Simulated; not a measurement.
## Infrared modes and screening in CaBr₂ (Pnnm)

Perturbation theory with PBEsol in a PAW code on the PBEsol cell, ground state and force constants on a 4×4×6 mesh. Calculated for a static, non-magnetic cell.

Space group Pnnm (No. 58), orthorhombic; a = 6.504 Å, b = 6.844 Å, c = 4.297 Å in the conventional setting, 31.88 Å³ an atom. Around Ca lie 6 Br at 2.87–2.89 Å; around Br lie 3 Ca at 2.87–2.89 Å.

```xyz
6
Lattice="6.5042 0.0000 0.0000 0.0000 6.8440 0.0000 0.0000 0.0000 4.2972" Properties=species:S:1:pos:R:3 pbc="T T T"
Ca    0.0000    0.0000    0.0000
Ca    3.2521    3.4220    2.1486
Br    1.6923    2.3391    0.0000
Br    4.8118    4.5049    0.0000
Br    4.9444    1.0829    2.1486
Br    1.5598    5.7611    2.1486
```

Optical modes without the longitudinal term:

| ω (cm⁻¹) | degeneracy | IR intensity, summed over the level ((D/Å)²/amu) |
| --- | --- | --- |
| 37 | 1 | 0.00 |
| 45 | 1 | 0.41 |
| 50 | 1 | 0.00 |
| 59 | 1 | 0.55 |
| 68 | 1 | 0.00 |
| 95 | 1 | 0.00 |
| 96 | 1 | 0.00 |
| 126 | 1 | 0.00 |
| 152 | 1 | 0.00 |
| 173 | 1 | 7.79 |
| 174 | 1 | 5.40 |
| 183 | 1 | 0.00 |
| 184 | 1 | 9.54 |
| 203 | 1 | 1.98 |
| 211 | 1 | 0.35 |

All optical modes at Γ are real, from 37 to 211 cm⁻¹ without the longitudinal term; this says nothing of other wave vectors. With the long-range field the highest mode reaches 256 cm⁻¹. Of the real levels 7 are infrared active, the strongest at 184 cm⁻¹.

The clamped-ion dielectric constant comes out as 3.28, 3.31 and 3.36 along x, y and z. With the ions relaxed, ε⁰ is 7.5, 8.5 and 6.5 along x, y and z. Born charges, averaged over directions: Ca +2.41, Br -1.20 e.

For comparison, on the r2SCAN cell the mean ε∞ is 3.02 with r2SCAN (ground state on 4×4×6; least gap 5.17 eV), 3.20 with PBE (ground state on 4×4×6; least gap 4.62 eV).

The runs are scalar-relativistic, without spin-orbit coupling.

Run times: 8 timed runs behind this took 9.1 s to 2.8 min of wall time each (median 33 s), on 2 threads of AMD EPYC 7R13 (Zen 3). For example: PBE band structure (6 atoms), 9.1 s; r2SCAN single point (6 atoms), 10 s; PBE relaxation (6 atoms), 16 s; PBEsol relaxation (6 atoms), 25 s; r2SCAN relaxation (6 atoms), 41 s; PBEsol phonon run, 2 min. The times give a sense of scale, and aren't a controlled comparison. The hosts were shared with other jobs. The program was a development build.
